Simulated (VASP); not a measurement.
# MgO2 (R-3m) in VASP: further runs

One crystal, MgO2, is run at these levels: r2SCAN; tasks: single point.

Program: VASP 6.6.1. These are calculated values, not measurements. Logs are shortened: lines on timing, memory, paths and dates and some standing lists are left out, and cuts for length are marked.

**1. The crystal as given**

The structure is trigonal, space group R-3m (No. 166). Conventional cell: a = 3.210 Å, b = 3.210 Å, c = 10.482 Å, α = 90.00°, β = 90.00°, γ = 120.00°. Mg (site symmetry -3m) has 6 O at 2.11 Å as nearest neighbours. O (site symmetry 3m) has 1 O at 1.49 Å as nearest neighbours.

The cell comes from a database or a generator and needn't be the stable form of this composition.

**2. Single point, r2SCAN**

The input, INCAR:

```
SYSTEM = MgO2
PREC = Accurate
ENCUT = 460
EDIFF = 1E-6
ISMEAR = 0
SIGMA = 0.05
LREAL = .FALSE.
LASPH = .FALSE.
NELM = 100
ALGO = Normal
ISIF = 2
LWAVE = .FALSE.
LCHARG = .FALSE.
METAGGA = R2SCAN
LMIXTAU = .TRUE.
NBANDS = 14
ADDGRID = .FALSE.
```

The input, KPOINTS:

```
Automatic mesh
0
G
  4 4 4
  0 0 0
```

The input, POSCAR:

```
MgO2
1.0
    1.6047610160      0.9265092046      3.4939788749
   -1.6047610160      0.9265092046      3.4939788749
    0.0000000000     -1.8530184092      3.4939788749
Mg O
1 2
Direct
    0.0000000000      0.0000000000      0.0000000000
    0.5712140000      0.5712140000      0.5712140000
    0.4287860000      0.4287860000      0.4287860000
```

Potentials or basis: VASP PAW PBE potentials, release 64 (Mg, O).

On the command line:

```console
> cat potpaw_PBE.64/Mg/POTCAR potpaw_PBE.64/O/POTCAR > POTCAR
> mpirun -np 1 vasp_std > vasp.out
```

OUTCAR:

```text
SYSTEM = MgO2
   PREC = Accurate
   ENCUT = 460
   EDIFF = 1E-6
   ISMEAR = 0
   LREAL = .FALSE.
   LASPH = .FALSE.
   NELM = 100
   ISIF = 2
   METAGGA = R2SCAN
     LASPH = .TRUE.)

 Found     13 irreducible k-points:

 Following reciprocal coordinates:
            Coordinates               Weight
  0.000000  0.000000  0.000000      1.000000
  0.250000 -0.000000  0.000000      6.000000
  0.500000 -0.000000  0.000000      3.000000
  0.250000  0.250000  0.000000      6.000000
  0.500000  0.250000  0.000000     12.000000
 -0.250000  0.250000  0.000000      6.000000
   k-points           NKPTS =     13   k-points in BZ     NKDIM =     13   number of bands    NBANDS=     14
   number of dos      NEDOS =    301   number of ions     NIONS =      3
   total plane-waves  NPLWV =  21952
   dimension x,y,z NGX =    28 NGY =   28 NGZ =   28
   dimension x,y,z NGXF=    56 NGYF=   56 NGZF=   56
   ions per type =               1   2
   NGX,Y,Z   is equivalent  to a cutoff of  11.77, 11.77, 11.77 a.u.
   NGXF,Y,Z  is equivalent  to a cutoff of  23.54, 23.54, 23.54 a.u.
 SYSTEM =  MgO2
   PREC   = accura    normal or accurate (medium, high low for compatibility)
   ISTART =      0    job   : 0-new  1-cont  2-samecut
   ICHARG =      2    charge: 1-file 2-atom 10-const
   ISPIN  =      1    spin polarized calculation?
   LNONCOLLINEAR =      F non collinear calculations
   LSORBIT =      F    spin-orbit coupling
   LASPH  =      F    aspherical Exc in radial PAW
   ENCUT  =  460.0 eV  33.81 Ry    5.81 a.u.   6.92  6.92  6.92*2*pi/ulx,y,z
   NELM   =    100;   NELMIN=  2; NELMDL= -5     # of ELM steps
   EDIFF  = 0.1E-05   stopping-criterion for ELM
   LREAL  =      F    real-space projection
   EDIFFG = 0.1E-04   stopping-criterion for IOM
   NSW    =      0    number of steps for IOM
   IBRION =     -1    ionic relax: 0-MD 1-quasi-New 2-CG
   NFREE  =      0    steps in history (QN), initial steepest desc. (CG)
   ISIF   =      2    stress and relaxation
   ISYM   =      2    0-nonsym 1-usesym 2-fastsym
   POTIM  = 0.5000    time-step for ionic-motion
   TEBEG  =    0.0;   TEEND  =   0.0 temperature during run
   PSTRESS=    0.0 pullay stress
   NELECT =      14.0000    total number of electrons
   NUPDOWN=      -1.0000    fix difference up-down
   EMIN   =  10.00;   EMAX   =-10.00  energy-range for DOS
   EFERMI =   0.00;   METHOD = LEGACY
   ISMEAR =     0;   SIGMA  =   0.05  broadening in eV -4-tet -1-fermi 0-gaus
   EFERMI_NEDOS =   21; number of points for ismear=-14 and -15
   IALGO  =     38    algorithm
   IMIX   =      4    mixing-type and parameters
     AMIX     =   0.40;   BMIX     =  1.00
     AMIX_MAG =   1.60;   BMIX_MAG =  1.00
  volume/ion in A,a.u.               =      10.39        70.11
  Fermi-wavevector in a.u.,A,eV,Ry     =   1.253739  2.369222 21.386457  1.571860
  Thomas-Fermi vector in A             =   2.387577
   LORBIT       =      0    0 simple, 1 ext, 2 COOP (PROOUT), +10 PAW based schemes
   METAGGA = R2SCAN    functional components
   LHFCALC =     F    Hartree Fock is set to
   AEXX    =    0.0000 exact exchange contribution
   IVDW    =     0    specifies the selected vdW correction
   LEPSILON=     F    determine dielectric tensor
   LRPA    =     F    only Hartree local field effects (RPA)
 non-spin polarized calculation
 Gauss-broadening in eV      SIGMA  =   0.05
  energy-cutoff  :      460.00
  volume of cell :       31.17
 maximum number of plane-waves:       715
   NGX = 13   NGY = 13   NGZ = 13

 number of electron      14.0000003 magnetization

 Free energy of the ion-electron system (eV)
  ---------------------------------------------------
  ext. energy  EPLUGINS =         0.00000000
  ---------------------------------------------------
  free energy    TOTEN  =       -21.32775537 eV

  energy without entropy =      -21.32775537  energy(sigma->0) =      -21.32775537

 E-fermi :   2.6406     XC(G=0): -10.7546

 val. band max:        2.3090372652   @ k =   0.5000   0.5000   0.5000
 cond. band min:       4.8481312998   @ k =   0.5000   0.5000   0.5000
 fundamental gap:      2.5390940346
 Fermi energy:         2.6405673895

 k-point     1 :       0.0000    0.0000    0.0000
  band No.  band energies     occupation
      1     -20.1389      2.00000
      2     -13.2778      2.00000
      3      -5.5552      2.00000
      4      -1.1249      2.00000
      5      -1.1249      2.00000
      6       1.4779      2.00000
      7       1.4779      2.00000
      8       7.3694      0.00000
      9       7.4973      0.00000
     10      15.2817      0.00000
     11      17.3150      0.00000
     12      18.0414      0.00000
     13      18.0414      0.00000
     14      19.9649      0.00000

 k-point     2 :       0.2500   -0.0000    0.0000
  band No.  band energies     occupation
      1     -19.9043      2.00000
      2     -13.4189      2.00000
      3      -5.1672      2.00000
      4      -2.4763      2.00000
      5      -1.2982      2.00000
      6       1.2134      2.00000
      7       1.2474      2.00000
      8       7.1036      0.00000
      9       9.6029      0.00000
     10      14.8854      0.00000
     11      15.6447      0.00000
     12      17.7747      0.00000
     13      18.3801      0.00000
     14      19.7263      0.00000

 k-point     3 :       0.5000   -0.0000    0.0000
  band No.  band energies     occupation
      1     -19.6543      2.00000
      2     -13.5657      2.00000
      3      -4.5775      2.00000
      4      -3.8307      2.00000
      5      -1.4617      2.00000
      6       1.0250      2.00000
      7       1.1575      2.00000
      8       6.7051      0.00000
      9      11.6377      0.00000
     10      13.4457      0.00000
     11      15.8117      0.00000
     12      17.4462      0.00000
     13      17.9701      0.00000
     14      20.7788      0.00000

 k-point     4 :       0.2500    0.2500    0.0000
  band No.  band energies     occupation
      1     -19.8397      2.00000
      2     -13.6619      2.00000
      3      -4.7856      2.00000
      4      -2.1750      2.00000
      5      -1.6986      2.00000
      6       0.7510      2.00000
      7       1.8744      2.00000
      8       6.6450      0.00000
      9       9.8601      0.00000
     10      14.3140      0.00000
     11      14.9877      0.00000
     12      17.9451      0.00000
     13      18.7545      0.00000
     14      20.0673      0.00000

 k-point     5 :       0.5000    0.2500    0.0000
  band No.  band energies     occupation
      1     -19.5984      2.00000
      2     -13.7667      2.00000
      3      -4.2702      2.00000
      4      -3.2414      2.00000
      5      -2.1336      2.00000
      6       0.5385      2.00000
      7       1.5745      2.00000
      8       6.4441      0.00000
      9      12.3388      0.00000
     10      13.2963      0.00000
     11      15.5251      0.00000
     12      17.3535      0.00000
     13      18.3336      0.00000
     14      20.6454      0.00000

 k-point     6 :      -0.2500    0.2500    0.0000
  band No.  band energies     occupation
      1     -19.6689      2.00000
      2     -13.5219      2.00000
      3      -4.8714      2.00000
      4      -2.9100      2.00000
      5      -2.0923      2.00000
      6       0.8749      2.00000
      7       0.9411      2.00000
      8       6.9001      0.00000
      9      11.9512      0.00000
     10      13.8409      0.00000
     11      16.3132      0.00000
     12      17.4767      0.00000
     13      18.0387      0.00000
     14      20.2811      0.00000

 [... further k-points ...]

------------------------ aborting loop because EDIFF is reached ----------------------------------------

  FORCE on cell =-STRESS in cart. coord.  units (eV):
  Direction    XX          YY          ZZ          XY          YZ          ZX
  --------------------------------------------------------------------------------------
  -------------------------------------------------------------------------------------
  Total       -1.2553252     -1.2553252     -1.3909476      0.0000000     -0.0000000      0.0000000
  in kB      -64.5260683    -64.5260683    -71.4973131      0.0000000     -0.0000000      0.0000000
  external PRESSURE =     -66.8498166 kB  Pullay stress =       0.0000000 kB

 VOLUME and BASIS-vectors are now :
 -----------------------------------------------------------------------------
  energy-cutoff  :      460.00
  volume of cell :       31.17
      direct lattice vectors                 reciprocal lattice vectors
     1.604761016  0.926509205  3.493978875     0.311572873  0.179886682  0.095402218
    -1.604761016  0.926509205  3.493978875    -0.311572873  0.179886682  0.095402218
     0.000000000 -1.853018409  3.493978875     0.000000000 -0.359773364  0.095402218

 POSITION                                       TOTAL-FORCE (eV/Angst)
 -----------------------------------------------------------------------------------
      0.00000      0.00000      0.00000         0.000000      0.000000      0.000000
      0.00000      0.00000      5.98743        -0.000000     -0.000000     -0.031577
      0.00000      0.00000      4.49451        -0.000000     -0.000000      0.031577
 -----------------------------------------------------------------------------------
    total drift:                               -0.000000      0.000000      0.000000

  FREE ENERGIE OF THE ION-ELECTRON SYSTEM (eV)
  ---------------------------------------------------
  free  energy   TOTEN  =       -21.3277553650 eV

  energy  without entropy=      -21.3277553650  energy(sigma->0) =      -21.32775537
```

It took 15 s on 1 thread of Intel Xeon 6975P-C (Granite Rapids), shared host; peak memory 0.15 GiB.

These settings aren't checked as converged: the numbers below hold their error.

What came out:

```yaml
Free_energy: -21.3278 eV
Pressure: -6.7 GPa
Largest_force: 0.032 eV/Å
Band_gap_on_the_k_mesh: 2.54 eV, direct
```

Caveat: the k mesh is coarse (spacing up to 0.58 Å⁻¹), so the values aren't converged; the cutoff is under 1.25 times the usual one of these potentials, so pressure, stress and relaxed cells hold a basis-set (Pulay) error; the PAW data sets were made with another functional, which shifts forces and pressure a little.

**3. Single point, r2SCAN**

INCAR is that of step 2.

KPOINTS is that of step 2.

The input, POSCAR:

```
MgO2
1.0
    1.6047610160      0.9265092046      3.4939788749
   -1.6047610160      0.9265092046      3.4939788749
    0.0000000000     -1.8530184092      3.4939788749
Mg O
1 2
Direct
   -0.0073000000      0.0008120000      0.0133860000
    0.5677670000      0.5546040000      0.5878110000
    0.4081100000      0.4159990000      0.4336070000
```

Potentials or basis: VASP PAW PBE potentials, release 64 (Mg, O).

On the command line:

```console
> cat potpaw_PBE.64/Mg/POTCAR potpaw_PBE.64/O/POTCAR > POTCAR
> mpirun -np 1 vasp_std > vasp.out
```

OUTCAR:

```text
SYSTEM = MgO2
   PREC = Accurate
   ENCUT = 460
   EDIFF = 1E-6
   ISMEAR = 0
   LREAL = .FALSE.
   LASPH = .FALSE.
   NELM = 100
   ISIF = 2
   METAGGA = R2SCAN
     LASPH = .TRUE.)

 Found     36 irreducible k-points:

 Following reciprocal coordinates:
            Coordinates               Weight
  0.000000  0.000000  0.000000      1.000000
  0.250000 -0.000000  0.000000      2.000000
 -0.000000  0.250000  0.000000      2.000000
  0.000000  0.000000  0.250000      2.000000
  0.500000 -0.000000  0.000000      1.000000
 -0.000000  0.500000  0.000000      1.000000
   k-points           NKPTS =     36   k-points in BZ     NKDIM =     36   number of bands    NBANDS=     14
   number of dos      NEDOS =    301   number of ions     NIONS =      3
   total plane-waves  NPLWV =  21952
   dimension x,y,z NGX =    28 NGY =   28 NGZ =   28
   dimension x,y,z NGXF=    56 NGYF=   56 NGZF=   56
   ions per type =               1   2
   NGX,Y,Z   is equivalent  to a cutoff of  11.77, 11.77, 11.77 a.u.
   NGXF,Y,Z  is equivalent  to a cutoff of  23.54, 23.54, 23.54 a.u.
 SYSTEM =  MgO2
   PREC   = accura    normal or accurate (medium, high low for compatibility)
   ISTART =      0    job   : 0-new  1-cont  2-samecut
   ICHARG =      2    charge: 1-file 2-atom 10-const
   ISPIN  =      1    spin polarized calculation?
   LNONCOLLINEAR =      F non collinear calculations
   LSORBIT =      F    spin-orbit coupling
   LASPH  =      F    aspherical Exc in radial PAW
[... 146 lines left out ...]
      2     -14.0319      2.00000
      3      -4.4165      2.00000
      4      -3.7436      2.00000
      5      -1.1658      2.00000
      6       0.5730      2.00000
      7       0.9259      2.00000
      8       5.5213      0.00000
      9      11.7267      0.00000
     10      13.5894      0.00000
     11      15.6037      0.00000
     12      17.8962      0.00000
     13      17.9790      0.00000
     14      21.0712      0.00000

 [... further k-points ...]

------------------------ aborting loop because EDIFF is reached ----------------------------------------

  FORCE on cell =-STRESS in cart. coord.  units (eV):
  Direction    XX          YY          ZZ          XY          YZ          ZX
  --------------------------------------------------------------------------------------
  -------------------------------------------------------------------------------------
  Total       -0.5927826     -0.6125544     -3.2124939     -0.1147985      0.0026897      0.0319499
  in kB      -30.4701352    -31.4864430   -165.1282083     -5.9008570      0.1382553      1.6422834
  external PRESSURE =     -75.6949288 kB  Pullay stress =       0.0000000 kB

 VOLUME and BASIS-vectors are now :
 -----------------------------------------------------------------------------
  energy-cutoff  :      460.00
  volume of cell :       31.17
      direct lattice vectors                 reciprocal lattice vectors
     1.604761016  0.926509205  3.493978875     0.311572873  0.179886682  0.095402218
    -1.604761016  0.926509205  3.493978875    -0.311572873  0.179886682  0.095402218
     0.000000000 -1.853018409  3.493978875     0.000000000 -0.359773364  0.095402218

 POSITION                                       TOTAL-FORCE (eV/Angst)
 -----------------------------------------------------------------------------------
      1.59174      0.89569      3.51808         0.127132     -0.121789     -0.518428
      0.02112     -0.04934      5.97534        -0.179832      0.084933     -1.536706
     -0.01266     -0.03994      4.39443         0.052700      0.036857      2.055134
 -----------------------------------------------------------------------------------
    total drift:                               -0.001878      0.003676      0.003434

  FREE ENERGIE OF THE ION-ELECTRON SYSTEM (eV)
  ---------------------------------------------------
  free  energy   TOTEN  =       -21.2164715355 eV

  energy  without entropy=      -21.2164715355  energy(sigma->0) =      -21.21647154
```

stdout:

```text
POSCAR found type information on POSCAR MgO
 POSCAR found :  2 types and       3 ions
 scaLAPACK will be used
 -----------------------------------------------------------------------------
|                                                                             |
|                                                                             |
|     You enforced a specific xc type in the INCAR file but a different       |
|     I HOPE YOU KNOW WHAT YOU ARE DOING!                                     |
|                                                                             |
 -----------------------------------------------------------------------------

 LDA part: xc-table for (None), standard interpolation
 POSCAR, INCAR and KPOINTS ok, starting setup
 FFT: planning ... GRIDC
 FFT: planning ... GRID_SOFT
 FFT: planning ... GRID
 WAVECAR not read
 entering main loop
```

Wall time 38 s (1 thread of Intel Xeon 6975P-C (Granite Rapids), shared host); peak memory 0.16 GiB.

These settings aren't checked as converged: the numbers below hold their error.

Results:

```
Free energy            : -21.2165 eV
Pressure               : -7.6 GPa
Largest force          : 2.056 eV/Å
Band gap on the k mesh : 1.80 eV, direct
```

Caveat: the k mesh is coarse (spacing up to 0.58 Å⁻¹), so the values aren't converged; the cutoff is under 1.25 times the usual one of these potentials, so pressure, stress and relaxed cells hold a basis-set (Pulay) error; the PAW data sets were made with another functional, which shifts forces and pressure a little.

**4. Single point, r2SCAN**

The input, INCAR:

```
SYSTEM = MgO2
PREC = Normal
ENCUT = 460
EDIFF = 1E-4
ISMEAR = 0
SIGMA = 0.05
LREAL = Auto
LASPH = .TRUE.
NELM = 100
ALGO = Normal
ISIF = 2
LWAVE = .FALSE.
LCHARG = .FALSE.
METAGGA = R2SCAN
LMIXTAU = .TRUE.
NBANDS = 14
ADDGRID = .FALSE.
```

KPOINTS is that of step 3.

The input, POSCAR:

```
MgO2
1.0
    1.6047610160      0.9265092046      3.4939788749
   -1.6047610160      0.9265092046      3.4939788749
    0.0000000000     -1.8530184092      3.4939788749
Mg O
1 2
Direct
    0.0000000000      0.0000000000      0.0000000000
    0.5712140000      0.5712140000      0.5712140000
    0.4287860000      0.4287860000      0.4287860000
```

On the command line:

```console
> cat potpaw_PBE.64/Mg/POTCAR potpaw_PBE.64/O/POTCAR > POTCAR
> mpirun -np 1 vasp_std > vasp.out
```

It took 10 s on 1 thread of Intel Xeon 6975P-C (Granite Rapids), shared host; peak memory 0.14 GiB.

The run converged, but some of its settings lie outside the range that counts as converged, so its numbers aren't taken as properties of the crystal.

Results:

```
Free energy            : -21.5520 eV
Pressure               : -6.7 GPa
Largest force          : 0.047 eV/Å
Band gap on the k mesh : 2.92 eV, direct
```

Caveat: the k mesh is coarse (spacing up to 0.58 Å⁻¹), so the values aren't converged; the cutoff is under 1.25 times the usual one of these potentials, so pressure, stress and relaxed cells hold a basis-set (Pulay) error; the PAW data sets were made with another functional, which shifts forces and pressure a little.

**5. Single point, r2SCAN**

INCAR is that of step 4.

KPOINTS is that of step 4.

The input, POSCAR:

```
MgO2
1.0
    1.6047610160      0.9265092046      3.4939788749
   -1.6047610160      0.9265092046      3.4939788749
    0.0000000000     -1.8530184092      3.4939788749
Mg O
1 2
Direct
   -0.0073000000      0.0008120000      0.0133860000
    0.5677670000      0.5546040000      0.5878110000
    0.4081100000      0.4159990000      0.4336070000
```

On the command line:

```console
> cat potpaw_PBE.64/Mg/POTCAR potpaw_PBE.64/O/POTCAR > POTCAR
> mpirun -np 1 vasp_std > vasp.out
```

Wall time 19 s (1 thread of Intel Xeon 6975P-C (Granite Rapids), shared host); peak memory 0.14 GiB.

These settings aren't checked as converged: the numbers below hold their error.

Results:

| Item | Value |
| --- | --- |
| Free energy | -21.4450 eV |
| Pressure | -7.5 GPa |
| Largest force | 2.043 eV/Å |
| Band gap on the k mesh | 2.21 eV, direct |

Caveat: the k mesh is coarse (spacing up to 0.58 Å⁻¹), so the values aren't converged; the cutoff is under 1.25 times the usual one of these potentials, so pressure, stress and relaxed cells hold a basis-set (Pulay) error; the PAW data sets were made with another functional, which shifts forces and pressure a little.

**6. The reference run**

An earlier run on the cell as given: functional PBEsol; potentials or basis VASP PAW PBE potentials, release 64 (Mg, O); cutoff 520 eV; k mesh 10 × 10 × 10; occupations fermi-dirac, width 0.05 eV; no spin polarisation.

- Pressure: -5.0 GPa
- Largest force: 0.122 eV/Å
- Band gap on the k mesh: 2.21 eV, direct
